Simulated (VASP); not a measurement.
## CsH under changes of volume

One of the cells (33.049 Å³/atom); the others are scaled copies at fixed shape and fractional positions:

```
Cs H
1.0
     0.00000    3.20911    3.20911
     3.20911    0.00000    3.20911
     3.20911    3.20911    0.00000
Cs H
1 1
Cartesian
  0.0000 0.0000 0.0000
  3.2091 3.2091 3.2091
```

```yaml
Program: VASP 6.6.1
Functional: PBE
Potentials_or_basis: VASP PAW PBE potentials, release 64 (Cs_sv, H)
Cutoff: 520 eV
k_mesh: 7 × 7 × 7
Occupations: fermi-dirac, width 0.05 eV
Spin: no spin polarisation
```

```tsv
volume (Å³/atom)	energy over the lowest point (meV/atom)	pressure (GPa)	gap on the mesh (eV)
30.457	?	?	?
31.105	5.29	0.7	2.52
31.753	2.69	0.5	2.54
33.049	0.12	0.1	2.58
33.697	0.00	-0.1	2.59
34.345	0.58	-0.3	2.61
```

**Question.** What does the run at 30.457 Å³/atom give?

**Answer.** Energy over the lowest point 8.91 meV/atom; pressure 1.0 GPa; gap on the mesh 2.50 eV.

Worked out: A Birch-Murnaghan fit of order 3 (a polynomial in V^(-2/3)) to the other rows has its minimum at 33.48 Å³/atom with B0 = V·E''(V) = 9.1 GPa and B' = 3.4. It gives 8.87 meV/atom at 30.457 Å³/atom, against the run's 8.91, and -dE/dV = 1.0 GPa, against 1.0. A straight line through the other rows of the gap, of slope 0.897 eV per unit of ln V (its deformation potential), extrapolates to 2.50 eV, against the run's 2.50.

Energies are extrapolated to zero smearing.

Caveats: spin-orbit coupling is left out, which moves the levels of the heavy elements; an odd mesh through Γ misses points on the zone boundary, where band edges often lie.

Cost: 6 timed runs behind this (PBE equation of state; inputs of 2 atoms) took 27 to 40 s of wall time each (median 32 s), on one MPI rank of AMD EPYC 7R43 (Zen 3). Launch command: `mpirun -np 1 vasp_std > vasp.out`. The hosts were shared, so the times are rough.
